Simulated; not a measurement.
## Relaxation of VRu

Level of theory: DFT PBE, scalar-relativistic, plane waves, PAW. Run with 420 eV cutoff, 14×14×14 k-mesh, Gaussian smearing of 0.10 eV, no spin polarisation.

What was changed: biaxial strain in the a-b plane, c and atoms relaxed: -1.0 %.

Input:

```yaml
crystal:
  lattice:
    - [2.9747081468, 0.0, 0.0]
    - [0.0, 2.9747081468, 0.0]
    - [0.0, 0.0, 3.0227842381]
  atoms:
    - { symbol: V, position: [0.5, 0.5, 0.5] }
    - { symbol: Ru, position: [0.0, 0.0, 0.0] }
basis:
  ecutwfc: 420
kpoints:
  mp_grid: { grid: [14, 14, 14] }
hamiltonian:
  xc: pbe
scf:
  occupations: { method: gaussian, width: 0.1 }
output:
  forces: true
  stress: true
  eigenvalues: true
relax:
  adjacent_minimum: "off"
  f_tol: 0.008
  max_steps: 40
  cell: { stress_tol: 0.05, fix: [a, b, gamma] }
```

F is the free energy. Steps run on the plane waves of an earlier cell, but the last one, and at times one on the way, on a freshly chosen basis, so a repeated geometry can differ a little in energy. The held parts of the cell keep their stress, so P needn't end at zero.

Steps:

```csv
step,F − F(1) (eV),largest force component (eV/Å),V (Å³/atom),P (GPa)
1,0.0000,0.000,13.374,3.66
2,-0.0015,0.000,13.501,1.25
3,-0.0015,0.000,13.486,1.54
4,-0.0017,0.000,13.486,1.53
```

Relaxed structure:

```xyz
2
Lattice="2.9747 0.0000 0.0000 0.0000 2.9747 0.0000 0.0000 0.0000 3.0480" Properties=species:S:1:pos:R:3 pbc="T T T"
V     1.4874    1.4874    1.5240
Ru    0.0000    0.0000    0.0000
```

The structure is tetragonal, space group P4/mmm (No. 123). Conventional cell: a = 2.975 Å, b = 2.975 Å, c = 3.048 Å, α = 90.00°, β = 90.00°, γ = 90.00°. V (site symmetry 4/mmm) is surrounded by 8 Ru at 2.60 Å and 6 V at 2.97 to 3.05 Å. Around Ru (site symmetry 4/mmm) lie 8 V at 2.60 Å and 6 Ru at 2.97 to 3.05 Å.

The run converged. The run took roughly 30 core-seconds.